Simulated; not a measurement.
SrMg2Sb2: frozen-core PAW against all-electron methods

```yaml
crystal:
  lattice:
    - [4.70000, 0.00000, 0.00000]
    - [-2.35000, 4.07032, 0.00000]
    - [0.00000, 0.00000, 7.83000]
  atoms:
    - { symbol: Sr, position: [0.00000, 0.00000, 0.00000] }
    - { symbol: Mg, position: [0.33333, 0.66667, 0.62860] }
    - { symbol: Mg, position: [0.66667, 0.33333, 0.37140] }
    - { symbol: Sb, position: [0.33333, 0.66667, 0.25710] }
    - { symbol: Sb, position: [0.66667, 0.33333, 0.74290] }
```

Atoms are numbered in the order listed.

The cell is COD entry 7221201, as deposited and not checked against the literature; nothing was relaxed.

No spin–orbit coupling, which matters for the heavy atoms here.

Levels of theory: DFT, PBE, PAW with the program's default frozen-core files, scalar-relativistic; DFT, PBE, all-electron PAW with datasets made for the crystal, scalar-relativistic; DFT, PBE, all-electron LAPW, scalar-relativistic.

For PAW: a Γ-centred 8×8×4 k mesh, Fermi–Dirac smearing of 0.03 eV, cutoff 420 eV, no spin polarisation. The crystal-made all-electron datasets (AE datasets) take a cutoff of 240 eV at this cell. LAPW targets a basis error of 1 meV/atom. The runs share mesh, smearing and spin set-up. Plane-wave (PAW) pressures include the program's estimate of the Pulay term.

Stress and pressure are positive in compression.

Spin–orbit coupling is left out, which moves gradients at and beside heavy atoms by some per cent and at worst by a factor of two.

Levels count from the top of the valence band.

```csv
quantity,PAW,AE datasets,LAPW
pressure (GPa),1.12,1.12,1.12
stress xx (GPa),1.22,1.22,1.22
stress zz (GPa),0.92,0.92,0.92
"force on Mg2, z (eV/Å)",-0.034,-0.034,-0.034
"force on Sb4, z (eV/Å)",-0.076,-0.076,-0.076
band gap (eV),0.984,0.983,0.983
highest filled level at H (eV),-1.190,-1.190,-1.190
lowest empty level at H (eV),2.147,2.146,2.146
highest filled level at L (eV),-0.775,-0.775,-0.775
lowest empty level at L (eV),1.380,1.380,1.380
highest filled level at A (eV),-0.509,-0.510,-0.510
lowest empty level at A (eV),1.683,1.681,1.681
field gradient Vzz at Sr1 (10²¹ V/m²),-0.38,-0.38,–
field gradient Vzz at Mg2 (10²¹ V/m²),0.09,0.10,–
field gradient Vzz at Sb4 (10²¹ V/m²),0.46,0.46,–
```

Run times: 3 timed runs behind this (inputs of 5 atoms) took 31 to 50 s of wall time each, on 2 threads of Arm Neoverse V1. Launch command: `dft run input.yaml --threads 2 --pin off --max-ram 6144MiB --backend cpu --events-out ev --progress --plain --runs-dir out`. The hosts were shared, and the program was a development build.
